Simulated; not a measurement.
cyclopentadiene on a (110) slab of Sn (I4/mmm (No. 139)), 3 planes, outer planes Sn (top) and Sn (bottom), 1 a cell of 46.5 Å², relaxed and still whole (its atoms last):

```yaml
crystal:
  lattice:
    - [6.83630, 0.00000, 0.00000]
    - [0.63077, 6.80714, 0.00000]
    - [0.00000, 0.00000, 26.30329]
  atoms:
    - { symbol: Sn, position: [0.25000, 0.75000, 0.30414] }
    - { symbol: Sn, position: [0.25000, 0.25000, 0.30414] }
    - { symbol: Sn, position: [0.75000, 0.75000, 0.30414] }
    - { symbol: Sn, position: [0.75000, 0.25000, 0.30414] }
    - { symbol: Sn, position: [0.46429, 0.47628, 0.38260] }
    - { symbol: Sn, position: [0.44178, 0.98169, 0.39110] }
    - { symbol: Sn, position: [0.98214, 0.72060, 0.40220] }
    - { symbol: Sn, position: [0.95069, 0.25881, 0.40582] }
    - { symbol: Sn, position: [0.66938, 0.51042, 0.48230] }
    - { symbol: Sn, position: [0.69616, 0.97697, 0.48397] }
    - { symbol: Sn, position: [0.22160, 0.45201, 0.48227] }
    - { symbol: Sn, position: [0.16488, 0.97560, 0.48411] }
    - { symbol: C, position: [0.50939, 0.25899, 0.61596] }
    - { symbol: C, position: [0.58447, 0.45804, 0.61442] }
    - { symbol: C, position: [0.78384, 0.43600, 0.61233] }
    - { symbol: C, position: [0.85089, 0.22691, 0.61217] }
    - { symbol: C, position: [0.69274, 0.12070, 0.61418] }
    - { symbol: H, position: [0.41136, 0.23620, 0.58342] }
    - { symbol: H, position: [0.42096, 0.23798, 0.65032] }
    - { symbol: H, position: [0.49078, 0.59545, 0.61466] }
    - { symbol: H, position: [0.88044, 0.55387, 0.61048] }
    - { symbol: H, position: [0.00407, 0.16786, 0.61004] }
    - { symbol: H, position: [0.69440, 0.96154, 0.61512] }
```

Theory: DFT PBE+D3(BJ), scalar-relativistic, plane waves, PAW. Cutoff 420 eV; k points 3×3×1 on the computed 23-atom cell (Γ-centred); Gaussian smearing, width 0.10 eV; no spin polarisation. The cell repeats along c with a dipole correction in the vacuum.

It binds with 0.81 eV a molecule against the clean slab and the free molecule (no zero-point or thermal terms); its shortest contact is H–Sn 3.25 Å. Take first-order desorption with no barrier to adsorption, no reaction on the face and an assumed prefactor of 10^13 s⁻¹.

**Question.** How long does a molecule stay at 573 K?

**Answer.** τ = ν⁻¹·exp(E/k_BT) with k_BT = 0.0494 eV: E/k_BT = 16.4, so τ ≈ 1×10^-6 s. At about one hit a site a second (10⁻⁶ mbar) the coverage is near τ × 1 s⁻¹, so a layer needs roughly 8×10^-1 mbar.

**Question.** Where does its peak lie in a desorption experiment heated at 2 K/s?

**Answer.** The peak obeys E/(k_B·T_p²) = (ν/β)·exp(−E/k_BT_p). Solving gives T_p ≈ 299 K (E/k_BT_p = 31.5). An error of 0.1 eV in E moves it by about 37 K, and larger molecules have larger prefactors, which lowers it.

**Question.** Is this physisorption or chemisorption?

**Answer.** The tightest contact, C–Sn 3.53 Å, is 1.64 times the sum of covalent radii, and deformation and lateral interaction add up to -0.41 eV; about 0.02 e cross the plane between them. This is physisorption.

The molecule may also break up before it leaves, which wasn't tried.

An atom lies near a switch of its D3 coefficient C6 between reference coordination numbers, so the dispersion energy changes steeply there and can make or shift the minimum.

The reference crystal is a form of Sn, which isn't its usual structure.

Wall times, where recorded: PBE+D3(BJ) cell relaxation, 2.8 s; PBE+D3(BJ) single point (3 runs, 11 to 23 atoms), 2.8 to 9.8 s each; PBE+D3(BJ) relaxation (5 runs, 11 to 23 atoms), 22 s to 11 min each. They ran on 4 threads of various AMD EPYC and Arm Neoverse processors. Launch command of the longest: `dft run input.yaml --threads 4 --pin off --max-ram 10240MiB --backend cpu --events-out ev --progress --plain --runs-dir out`. Each time covers all that its run computed. The hosts were shared, so the times are rough. The program was a development build.
